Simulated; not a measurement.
## MnIr: equation of state with PBE0

Crystal: MnIr.

```
Ir Mn
1.0
     2.72590    0.00000    0.00000
     0.00000    2.72590    0.00000
     0.00000    0.00000    3.64300
Ir Mn
1 1
Cartesian
  0.0000 0.0000 0.0000
  1.3629 1.3629 1.8215
```

```yaml
Program: an electronic-structure code
Task: equation of state
Functional: PBE0
Potentials_or_basis: built-in PAW
Cutoff: 420 eV
Density_cutoff: 1680 eV
k_mesh: 6 × 6 × 4
Occupations: fermi-dirac, width 0.05 eV
Spin: collinear spin, ferromagnetic start
Starting_moments: "[0.6, 4.0] μB"
```

The equilibrium volume is 13.44 Å³/atom (rough: see the caveat) and the bulk modulus at fixed shape and positions is 2518 GPa (rough).

Energy against volume, from the lowest point:
```
volume (Å³/atom)  energy (meV/atom)
          12.723             664.68
          12.993             110.27
          13.264              73.11
          13.535              46.43
          13.805              24.61
          14.076              13.56
          14.347               0.00
```

All runs of the series together: 6.3 min on 2 threads of AMD EPYC 7R13 Processor (Zen 3), with other jobs on the host.

Caveat: the k mesh is coarse (spacing up to 0.43 Å⁻¹), so the values aren't converged, least of all with exact exchange; the magnetic or orbital state may not be the lowest; the fit is doubtful: noisy points or a state that changes with volume; the cell was scaled at fixed shape and fractional positions, which overstates the stiffness of a crystal with free parameters, most of all of layers and chains; the PAW data sets were made with another functional, which shifts forces and pressure a little. Spin-orbit coupling is left out, which matters for the levels of Ir.
